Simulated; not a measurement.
CrAgSe2: experiment and calculation

**Measured values to compare with.**

From “The planar triangular S=3/2 magnet AgCrSe2: magnetic frustration, short range correlations, and field tuned anisotropic cycloidal magnetic order”, 2021, arxiv:2109.02582, for a bulk crystal of CrAgSe2 at 300 K: lattice constant a 3.6824 ± 0.0003 Å.

“Localised Ag+ vibrations at the origin of ultralow thermal conductivity in layered thermoelectric AgCrSe2”, 2016, pmc:4802330 reports, for a powder of CrAgSe2 at 300 K: lattice constant c 21.2375 ± 0.0012 Å.

How close the calculation comes is told below.

The calculation used DFT PBEsol, scalar-relativistic, plane waves, PAW.

Plane waves to 420 eV, a k mesh through Γ of 12×12×12 on the computed 4-atom cell and Gaussian smearing (0.02 eV); collinear spin from starting moments 3.04 0 0 0 μB.

Relaxed structure, symmetry kept:

```cif
data_structure
_symmetry_space_group_name_H-M 'P 1'
_symmetry_Int_Tables_number 1
_cell_length_a 7.2139
_cell_length_b 7.2139
_cell_length_c 7.2139
_cell_angle_alpha 29.560
_cell_angle_beta 29.560
_cell_angle_gamma 29.560
_cell_volume 80.88
loop_
_atom_site_label
_atom_site_type_symbol
_atom_site_fract_x
_atom_site_fract_y
_atom_site_fract_z
_atom_site_occupancy
Cr1 Cr 0.99569 0.99569 0.99569 1
Ag1 Ag 0.14538 0.14538 0.14538 1
Se1 Se 0.26637 0.26637 0.26637 1
Se2 Se 0.72956 0.72956 0.72956 1
```

- Space group: R3m (No. 160)
- Volume per atom: 20.22 Å³
- Formation energy from the elements' standard states (uncorrected): -0.298 eV/atom
- Kohn–Sham band gap: 0.30 eV, indirect from (-0.094, 0.016, 0.016) to (0.203, 0.203, 0.487)
- Löwdin character of the top 1 eV of the valence band: Cr 3d 54 %, Se 4p 36 %
- Löwdin character of the lowest 1 eV of the conduction band: Cr 3d 63 %, Se 4p 19 %, unprojected 5 % (semilocal functionals without a Hubbard U place empty 3d levels too low)
- Electron masses at the edge by Cartesian direction of the computed cell, whose vectors are (1.840, 1.063, 6.894), (-1.840, 1.063, 6.894), (0.000, -2.125, 6.894) Å (m_e; degenerate bands sorted by energy; no spin-orbit coupling): x: 0.30; y: 0.29; z: 0.25
- Hole masses at the edge by Cartesian direction of the computed cell, whose vectors are (1.840, 1.063, 6.894), (-1.840, 1.063, 6.894), (0.000, -2.125, 6.894) Å (m_e; degenerate bands sorted by energy; no spin-orbit coupling): x: 2.4; y: 4.0; z: 0.85
- Bader charges (e): Cr (1 in the cell) 1.09, Ag (1 in the cell) 0.27, Se (1 in the cell) -0.65, Se (1 in the cell) -0.70
- Total moment: 3.00 μB per cell
- Site moments (μB; atoms counted from 1 over the whole cell): Cr (atom 1) 2.76, Se (atom 3) -0.08

Only this magnetic start was tried.

A measured lattice constant a of CrAgSe2 is 3.6824 Å (300 K; the paper above); the calculated 3.681 Å misses it by 0.0 %. 2 values of this kind are on record (3.6824 to 3.6836 Å); this one was drawn at random, those with a stated uncertainty first. 1 more, off the median of the measured values, is set aside. A measured lattice constant c of CrAgSe2 is 21.2375 Å (300 K; powder; the paper above); the calculated 20.681 Å misses it by -2.6 %. 3 values of this kind are on record (21.1537 to 21.2375 Å); this one was drawn at random among those near their median, those with a stated uncertainty first. The calculation is for 0 K without zero-point motion. The calculated magnetic order may not be the real one, and cell, gap and energy hang on it, so these differences aren't the functional's alone.

Time and hardware: 6 of the runs behind this took 1.3 s to 8 min of wall time each (median 66 s), on 1 to 4 threads of Arm Neoverse V1 (where recorded). Launch command of the longest: `dft run input.yaml --threads 1 --pin off --max-ram 2560MiB --backend cpu --events-out ev --progress --plain --runs-dir out`. Some hosts were shared with other jobs. The program was a development build.
